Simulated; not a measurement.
Starting structure, F put above a W atom that lies 1.3 Å under the outermost one (Si₂W, I4/mmm (No. 139), (0 0 1) face):

```xyz
7
Lattice="3.2025 0.0000 0.0000 0.0000 3.2025 0.0000 0.0000 0.0000 25.4949" Properties=species:S:1:pos:R:3 pbc="T T T"
Si    0.0000    0.0000    8.5000
W     1.6012    1.6012    9.7935
Si    0.0000    0.0000   11.0870
Si    1.6012    1.6012   12.3506
W     0.0000    0.0000   13.6362
Si    1.6012    1.6012   14.8932
F     0.0000    0.0000   15.8332
```

Theory: DFT PBEsol, scalar-relativistic, plane waves, PAW. Plane waves to 420 eV, a k mesh through Γ of 9×9×1 on the computed 7-atom cell and Gaussian smearing (0.10 eV); no spin polarisation. The cell repeats along c with a dipole correction in the vacuum.

Atoms 1, 2, 3 (counted from 1) are held. The cell is fixed. Force threshold 0.03 eV/Å.

```json
{"step": "1", "E − E_final (eV)": "0.053", "largest force (eV/Å)": "0.868"}
{"step": "2", "E − E_final (eV)": "0.005", "largest force (eV/Å)": "0.314"}
{"step": "3", "E − E_final (eV)": "0.000", "largest force (eV/Å)": "0.054"}
{"step": "4", "E − E_final (eV)": "0.000", "largest force (eV/Å)": "0.019"}
```

**Question.** What is the final structure?

**Answer.**
```xyz
7
Lattice="3.2025 0.0000 0.0000 0.0000 3.2025 0.0000 0.0000 0.0000 25.4949" Properties=species:S:1:pos:R:3 pbc="T T T"
Si    0.0000    0.0000    8.5000
W     1.6012    1.6012    9.7935
Si    0.0000    0.0000   11.0870
Si    1.6012    1.6012   12.3558
W     0.0000    0.0000   13.6651
Si    1.6012    1.6012   14.9356
F     0.0000    0.0000   15.9751
```

The end is the local minimum or symmetric point that this start leads to. The slab is only 6.5 Å thick, so the energy isn't converged with thickness.

Spin–orbit coupling is left out, which can shift energies with elements as heavy as these. Spin polarisation was left out, and a magnetic state may lie lower.

Cost: 1 run of about 1.5 core-minutes, on AMD EPYC 7R43 (Zen 3) (shared hosts).